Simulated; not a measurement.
Crystal: Pa.

```xyz
1
Lattice="-1.9625 1.9625 1.6190 1.9625 -1.9625 1.6190 1.9625 1.9625 -1.6190" Properties=species:S:1:pos:R:3 pbc="T T T"
Pa    0.0000    0.0000    0.0000
```

| Item | Value |
| --- | --- |
| Program | unnamed code |
| Task | single point |
| Functional | PBE |
| Potentials or basis | built-in PAW |
| Cutoff | 420 eV (not typed: the program's choice for these potentials) |
| k mesh | 11 × 11 × 11 |
| Occupations | fermi-dirac, width 0.05 eV |
| Spin | no spin polarisation |

On this cell: pressure -0.9 GPa; band gap on the k mesh none (metal or under the smearing width).

The same run follows on a disturbed copy (cell strained at random at fixed volume):

```xyz
1
Lattice="-1.9488 1.8970 1.5739 1.9781 -1.9804 1.7104 1.9455 1.9771 -1.6749" Properties=species:S:1:pos:R:3 pbc="T T T"
Pa   -0.0725   -0.0498   -0.0540
```

Question: What does the disturbed cell give?

Answer: The energy (extrapolated to zero smearing) moves by +23.7 meV/atom; pressure -0.6 GPa; band gap on the k mesh none (metal or under the smearing width).

Stress tensor (GPa, compression positive):
```
 1.76 -0.14 -1.34
-0.14  0.75  3.24
-1.34  3.24 -4.42
```

Caveats: spin-orbit coupling is left out, which moves the levels of the heavy elements.

Timing: of two timed runs behind this (PBE single point), the shorter took 2.2 s of wall time and the longer 10 s, on one thread of Intel Xeon at 2.3 GHz. Launch command: `dft run input.yaml --threads 1 --pin off --max-ram 3584MiB --backend cpu --events-out ev --progress --plain --runs-dir out`. The hosts were shared with other jobs. The program was a development build.
